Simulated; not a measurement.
17O NMR of the central transition in Rh2O3

Cell: a Materials Project structure (computed, not necessarily an observed phase), ions relaxed with r2SCAN at fixed cell.

```yaml
crystal:
  lattice:
    - [2.57161, 1.48472, 4.62916]
    - [-2.57161, 1.48472, 4.62916]
    - [0.00000, -2.96944, 4.62916]
  atoms:
    - { symbol: Rh, position: [0.84901, 0.84901, 0.84901] }
    - { symbol: Rh, position: [0.65099, 0.65099, 0.65099] }
    - { symbol: Rh, position: [0.15099, 0.15099, 0.15099] }
    - { symbol: Rh, position: [0.34901, 0.34901, 0.34901] }
    - { symbol: O, position: [0.04987, 0.45013, 0.75000] }
    - { symbol: O, position: [0.75000, 0.04987, 0.45013] }
    - { symbol: O, position: [0.45013, 0.75000, 0.04987] }
    - { symbol: O, position: [0.95013, 0.54987, 0.25000] }
    - { symbol: O, position: [0.25000, 0.95013, 0.54987] }
    - { symbol: O, position: [0.54987, 0.25000, 0.95013] }
```

Atom numbers follow the list; atoms alike are taken as one site, whose name carries the number of the first.

Level of theory: DFT, r2SCAN, plane waves and PAW, scalar-relativistic, 500 eV cutoff, Γ-centred 6×6×6 k-points, Fermi–Dirac smearing 0.01 eV.

17O has I = 5/2 and Q = -25.58 mb (Pyykkö 2018); at 35.2 T its Larmor frequency is ν₀ = 203.3 MHz. Only the quadrupole interaction is simulated: positions count from each site's isotropic chemical shift, and J coupling is left out, as are shift anisotropy and dipolar coupling, which fast spinning averages.

Q: Simulate the second-order pattern (fast magic-angle spinning, Gaussian broadening 0.03 kHz) of site O (4 Rh at 2.04–2.07 Å).

A: The calculation gives C_Q = 3.32 MHz and η = 0.28, so ν_Q = 0.499 MHz and the centre of gravity lies at -1.65 ppm (-0.335 kHz).

(offset (kHz), height): (-0.8670, 0), (-0.8450, 1), (-0.8231, 4), (-0.8012, 7), (-0.7792, 8), (-0.7573, 8), (-0.7353, 8), (-0.7134, 8), (-0.6915, 9), (-0.6695, 9), (-0.6476, 9), (-0.6257, 9), (-0.6037, 12), (-0.5818, 26), (-0.5598, 40), (-0.5379, 45), (-0.5160, 53), (-0.4940, 69), (-0.4721, 92), (-0.4502, 82), (-0.4282, 68), (-0.4063, 62), (-0.3844, 59), (-0.3624, 58), (-0.3405, 57), (-0.3185, 58), (-0.2966, 59), (-0.2747, 62), (-0.2527, 66), (-0.2308, 73), (-0.2089, 89), (-0.1869, 100), (-0.1650, 83), (-0.1430, 69), (-0.1211, 62), (-0.0992, 56), (-0.0772, 46), (-0.0553, 18), (-0.0334, 1), (-0.0114, 0)

Without spin–orbit coupling (the program notes it for Rh) the gradients can shift by some per cent, and by up to a factor of two, as the program warns.

The relaxation (3 steps) took 73 s of wall time (74 s of CPU time) and 0.98 GiB at its peak, on 1 thread of Arm Neoverse V2 (aarch64; 8 cores open to the job, memory cap 3.0 GiB, no GPU), a shared host with a load of 0.2 a core.
